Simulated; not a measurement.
Set up this calculation, as the native input.

```
Task                : relaxation of cell and atoms
Functional          : PBEsol
Dispersion          : D3(BJ)-ATM
Potentials or basis : built-in PAW
Cutoff              : 420 eV (not typed: the program's choice for these potentials)
k mesh              : 7 × 7 × 7
Occupations         : fermi-dirac, width 0.05 eV
Spin                : no spin polarisation
```

Crystal: CsH.

```xyz
2
Lattice="3.8184 0.0000 0.0000 0.0000 3.8184 0.0000 0.0000 0.0000 3.8184" Properties=species:S:1:pos:R:3 pbc="T T T"
Cs    0.0000    0.0000    0.0000
H     1.9092    1.9092    1.9092
```

The cell comes from a database or a generator and needn't be the stable form of this composition.

These files were run (other wordings do the same):

input.yaml

```yaml
crystal:
  lattice:
    - [3.81840854, 0.0, 0.0]
    - [0.0, 3.81840854, 0.0]
    - [0.0, 0.0, 3.81840854]
  atoms:
    - { symbol: Cs, position: [0.0, 0.0, 0.0] }
    - { symbol: H, position: [0.5, 0.5, 0.5] }
hamiltonian:
  xc: pbesol
  pseudopotentials: { kind: paw }
  dispersion: d3bjatm
kpoints:
  mp_grid: { grid: [7, 7, 7] }
scf:
  occupations: { method: fermi_dirac, width: 0.05 }
output:
  forces: true
  stress: true
  eigenvalues: true
relax:
  f_tol: 0.01
  max_steps: 40
  cell: { stress_tol: 0.05 }
```

Potentials or basis: built-in PAW.

Launch:

```console
$ dft run input.yaml --threads 2 --pin off --max-ram 5632MiB --backend cpu --events-out ev --progress --plain --runs-dir out
```

Results of the run:

```yaml
Relaxed_volume: 24.28 Å³/atom
Relaxed_cell: a = 3.648 Å, b = 3.648 Å, c = 3.648 Å, α = 90.00°, β = 90.00°, γ = 90.00°
Space_group_after_relaxing_to_0.05_Å: Pm-3m (No. 221)
Energy_gained_by_relaxing: 22.0 meV/atom
Ionic_steps: 6
Pressure_after_relaxing: 0.0 GPa
Band_gap_on_the_k_mesh: 2.90 eV, indirect (least direct gap 3.05 eV)
```

Caveat: odd divisions of the mesh miss points on the zone boundary, where band edges often lie, so the gap on the mesh can be too wide; the plane-wave basis is chosen anew once the cell has moved, so the energies of steps on either side of that aren't comparable; spin-orbit coupling is left out, which moves the levels of the heavy elements; the PAW data sets come from PBE, with cores solved anew for the run's functional, which leaves a small shift of forces and pressure.

It took 3.8 s on 2 threads of Intel(R) Xeon(R) Platinum 8259CL CPU @ 2.50GHz (Skylake/Cascade Lake) (shared host), peak memory 0.36 GiB.
